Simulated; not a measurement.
## MoP₂: how the energy converges with the cutoff

MoP₂, Cmc2_1, a = 3.163 Å, b = 11.197 Å, c = 4.994 Å. The structure is a Materials Project entry; whether it is the stable form wasn't checked. The program: PBE, PAW, cutoff varied, Γ-centred 12×12×8 mesh on 6 atoms, Gaussian smearing 0.10 eV; no spin polarisation. Single points at one geometry, the cutoff alone changed; ΔE is the energy at zero smearing over the run at 850 eV (runs within 0.3 meV/atom of it are left out). The runs up to 380 eV lie under the cutoff recommended for these PAW datasets.

```
cutoff (eV)  ΔE (meV/atom)
        150              ?
        200        1552.37
        250         301.88
        300          44.34
        350           5.56
        380           1.85
        420           0.74
        460           0.43
```

Assume ΔE falls exponentially with the cutoff, fit y = ln ΔE against x, the cutoff in eV, to the other rows, and predict the missing value.

y = 7.348, 5.710, 3.792, 1.716, 0.615, -0.301, -0.844. Means x = 337.1, y = 2.5766; Σ(Δx)² = 51743, ΣΔxΔy = -1726; the slope is their ratio. y = 13.83 − 0.03336 x, a factor of ten per 69 eV. At 150 eV this gives ΔE = 6809.00 meV/atom. The run gave 7277.14, a ratio of 0.94. Between neighbouring rows the decay runs from a factor of ten per 55 eV to one per 170 eV, so one exponential is only a rough guide. The fast fall gives way to a slow tail, so a fit to low cutoffs promises convergence too early.

Run times: 12 of the runs behind this (PBE single point; inputs of 6 atoms) took 19 to 99 s of wall time each (median 39 s), on one thread of Intel Xeon at 2.7 GHz. Launch command: `dft run input.yaml --threads 1 --pin off --max-ram 2560MiB --backend cpu --events-out ev --progress --plain --runs-dir out`. The hosts were shared, so the times are rough. The program was a development build.
